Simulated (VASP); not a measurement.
# Compounds in the rock-salt structure: A learned difference between two levels of theory

PBE, delta-learned machine-learned force field, VASP 6.6.1. Target level: r2SCAN; Structures for the difference: 30; k mesh: 2 × 2 × 2. Cutoff, mesh and other numerical settings are chosen for each system.

| System | Temperature the field is meant for (K) | Force error with the learned difference (meV/Å) | Force error of the base level alone (meV/Å) |
|---|---|---|---|
| LiH | 630 | 1.3 | 25.1 |
| NaH | 300 | 1.1 | 11.4 |
| MgS | 300 | 2.2 | 26.2 |
| RbCl | 500 | 1.5 | 30.1 |
| MgSe | 780 | 3.1 | 55.8 |

## Input for MgS

INCAR.step1:
```
SYSTEM = MgS
PREC = Normal
ENCUT = 340
EDIFF = 1E-6
ISMEAR = 0
SIGMA = 0.05
ALGO = Normal
LREAL = Auto
LASPH = .True.
NELM = 80
NELMIN = 4
LWAVE = .False.
LCHARG = .False.
GGA = PE
KPAR = 4
IBRION = 11
ISIF = 2
NSW = 30
ISYM = 0
```

INCAR.step2, as INCAR.step1 but for:
```
- GGA = PE
+ METAGGA = R2SCAN
+ LMIXTAU = .True.
```

INCAR.step3:
```
SYSTEM = MgS
ML_LMLFF = .True.
ML_MODE = select
ML_ICRITERIA = 0
ML_CTIFOR = 0.002
LWAVE = .False.
LCHARG = .False.
```

INCAR.step4:
```
SYSTEM = MgS
ML_LMLFF = .True.
ML_MODE = refit
LWAVE = .False.
LCHARG = .False.
```

INCAR.step5:
```
SYSTEM = MgS
PREC = Normal
ENCUT = 340
EDIFF = 1E-6
ISMEAR = 0
SIGMA = 0.05
ALGO = Normal
LREAL = Auto
LASPH = .True.
NELM = 80
NELMIN = 4
LWAVE = .False.
LCHARG = .False.
GGA = PE
KPAR = 4
IBRION = 11
ISIF = 2
NSW = 8
ISYM = 0
```

INCAR.step6, as INCAR.step5 but for:
```
- GGA = PE
+ METAGGA = R2SCAN
+ LMIXTAU = .True.
```

INCAR.step7, as INCAR.step6 but for:
```
- METAGGA = R2SCAN
- LMIXTAU = .True.
+ GGA = PE
+ ML_LMLFF = .True.
+ ML_MODE = delta
+ ML_OUTPUT_MODE = 1
```

KPOINTS.step1:
```
k-points
0
Monkhorst-Pack
  2 2 2
```

KPOINTS.step3:
```
k-points
0
Gamma
  1 1 1
```

POSCAR.fr.step1:
```
  0.494186456937    0.739852756459    0.243756034137
  0.501621789669    0.997519632100    0.991052659914
  0.496394383961    0.242861991094    0.747810389029
  0.746601515054    0.488468384770    0.247070303065
  0.494699789790    0.501613368168    0.500390226329
  0.758932819282    0.750481233705    0.011951385111
  0.749751700451    0.991179225705    0.750944303548
  0.008704468549    0.251287500937    0.252063151296
  0.753704133308    0.249960090992    0.497296230771
  0.997362959697    0.497774795287    0.005062641905
  0.998222736049    0.747075238744    0.758647957757
  0.262148691201    0.983659121885    0.251422758576
  0.996143724888    0.998470366160    0.509513684157
  0.233978840358    0.236437363120    0.987975525875
  0.252844936593    0.513296174962    0.748211251908
  0.249789034527    0.750096008309    0.491814730425
  0.999642387489    0.248479391027    0.748414706478
  0.996374114902    0.516511050535    0.503940887800
  0.992540082093    0.736665857397    0.255899415098
  0.242252744301    0.992480230857    0.738848775761
  0.993417055775    0.982358226369    0.995221743697
  0.235526403069    0.233853065346    0.487471145671
  0.243368917387    0.496499902564    0.242032312431
  0.505210528782    0.742756648777    0.752562396827
  0.245753417876    0.729687094077    0.001260944948
  0.517496331630    0.998760330945    0.510137002759
  0.491107933090    0.241529832015    0.250747612318
  0.745103439991    0.494378188963    0.745652440066
  0.498939091761    0.498460233028    0.997177052915
  0.753146720818    0.742134066054    0.502872242721
  0.756791101290    0.007898793598    0.239966874993
  0.757005949386    0.245518611986    0.003832859311

  0.495502358809    0.739195468041    0.243308268865
  0.499143318459    0.995384338953    0.990538482120
  0.499185627329    0.244813282218    0.748839867754
  0.746268874820    0.486488699549    0.247364106080
  0.494746403285    0.499641249446    0.496808486775
  0.758690428730    0.749383770412    0.012951742207
  0.750250002274    0.991357524796    0.751879793545
  0.007375114845    0.251378632878    0.251392379054
  0.755263372160    0.251084945484    0.497816998600
  0.997180309275    0.498691487609    0.004657361181
  0.998917093722    0.747869361501    0.758504720411
  0.263991301816    0.982335757084    0.251432040908
  0.996159601904    0.000034893641    0.510035979631
  0.237008295580    0.235877254404    0.988183851549
  0.249761976873    0.510419584556    0.745997164528
  0.248646948794    0.748517587901    0.491284339187
  0.997948786280    0.246982782602    0.746340559871
  0.998549203810    0.517186692945    0.503484303994
  0.997090229287    0.739550815766    0.257629840822
  0.240931931167    0.992805882067    0.742251676737
  0.996964687495    0.984568240965    0.995794817253
  0.237016634553    0.233652690594    0.489395846135
  0.245696281821    0.497072171525    0.243161901150
  0.505434834712    0.745652703321    0.755094717695
  0.246645861870    0.730234194366    0.006155539910
  0.518900803264    0.002517258967    0.511888184372
  0.488873759394    0.239101696107    0.249704279921
  0.743652979363    0.493186805535    0.743608784958
  0.497165283659    0.498242104456    0.997603737826
  0.750713749029    0.740670596132    0.499721864759
  0.758255818867    0.010879464038    0.243245645864
  0.756181423152    0.244276692108    0.004927152561

  0.498924401411    0.739925187019    0.243769546722
  0.497215604351    0.991830105306    0.990952887018
  0.503109738668    0.246549729451    0.748799207498
  0.745111989628    0.484460127142    0.247639046804
  0.494911110073    0.496635764570    0.492864069310
  0.757855996271    0.747026050369    0.012389413617
  0.752099262898    0.992185618275    0.753813452378
  0.006630877968    0.250672260763    0.250088226415
  0.756083662949    0.251871114263    0.499039768446
  0.996610538599    0.498617280200    0.003565634664
  0.999307715309    0.747917073176    0.756600030231
  0.265658042085    0.981311351854    0.251865244717
  0.997042753514    0.001069568006    0.509455868196
  0.240946085827    0.234804835941    0.988756402504
  0.244521928758    0.504390983503    0.742930128276
  0.247253532581    0.746443637996    0.490996315935
  0.995666851158    0.246168195552    0.744111926010
  0.000050065430    0.516177992106    0.502116423103
  0.002834973382    0.743816245885    0.259144437104
  0.240763250920    0.992768298644    0.747911493951
  0.001738067129    0.988262044929    0.997493618617
  0.238617334052    0.233439575823    0.493124139608
  0.249161671294    0.498221911563    0.245061692536
  0.505312391431    0.748895665733    0.758418203372
  0.248266964716    0.732161707793    0.011913315395
  0.519545725576    0.006549600204    0.513103133106
  0.487302253370    0.236167796877    0.247333783362
  0.742302577350    0.490907210137    0.741463347305
  0.494379432647    0.497715790974    0.997722347922
  0.746533352733    0.738773314488    0.495030289552
  0.759804686265    0.014177895100    0.247835444478
  0.754867352605    0.242880928766    0.006604622181

  0.506229621455    0.732417818270    0.235733554438
  0.518586559882    0.990152906857    0.996945884314
  0.494737861140    0.216845477793    0.740848111835
  0.765461832233    0.489488264020    0.244895286224
  0.499962908660    0.487990336950    0.493431374516
  0.780425832080    0.740051831791    0.017801958569
  0.776964608556    0.989131296834    0.764350091270
  0.013301986549    0.237682701031    0.252741559554
  0.759903460080    0.248781373650    0.494825663101
  0.017186985988    0.497027571458    0.007974657095
  0.000937114092    0.744294600661    0.757366884561
  0.263453773966    0.984392889691    0.244020307477
  0.998237400489    0.993430036011    0.500561987496
  0.267319178917    0.249969710674    0.003938485648
  0.265829622500    0.493233403494    0.753165058023
  0.263940326053    0.737609338801    0.497142502602
  0.001498381696    0.239169583207    0.745866663327
 [... further structures ...]
```

7 further input files aren't shown.

Commands (each step's output is kept before the next begins):
```
cat potpaw_PBE.64/S/POTCAR potpaw_PBE.64/Mg/POTCAR > POTCAR
# POSCAR.fr: 29 further structures after the one in POSCAR, taken evenly from ML_AB
cp INCAR.step1 INCAR
cp KPOINTS.step1 KPOINTS
cp POSCAR.step1 POSCAR
mpirun -np 4 vasp_std < POSCAR.fr > vasp.out
# POSCAR.fr: 29 further structures after the one in POSCAR, taken evenly from ML_AB
cp INCAR.step2 INCAR
mpirun -np 4 vasp_std < POSCAR.fr > vasp.out
# ML_AB written from the two interactive runs: energies, forces and stresses of the target level less those of the base level
cp INCAR.step3 INCAR
cp KPOINTS.step3 KPOINTS
cp POSCAR.step3 POSCAR
mpirun -np 4 vasp_gam > vasp.out
cp ML_ABN ML_AB
cp INCAR.step4 INCAR
mpirun -np 4 vasp_gam > vasp.out
# POSCAR.test: 7 further structures after the one in POSCAR, taken evenly from XDATCAR of a force-field run
cp INCAR.step5 INCAR
cp KPOINTS.step1 KPOINTS
cp POSCAR.step5 POSCAR
mpirun -np 4 vasp_std < POSCAR.test > vasp.out
# POSCAR.test: 7 further structures after the one in POSCAR, taken evenly from XDATCAR of a force-field run
cp INCAR.step6 INCAR
mpirun -np 4 vasp_std < POSCAR.test > vasp.out
cp ML_FFN ML_FF
# POSCAR.test: 7 further structures after the one in POSCAR, taken evenly from XDATCAR of a force-field run
cp INCAR.step7 INCAR
mpirun -np 4 vasp_std < POSCAR.test > vasp.out
```

Run times: 5 timed runs behind this (inputs of 16 to 32 atoms) needed 7.2 to 81 min of wall time each (median 31 min), on 4 to 8 MPI ranks of various AMD EPYC and Intel Xeon processors. The hosts were shared with other jobs.
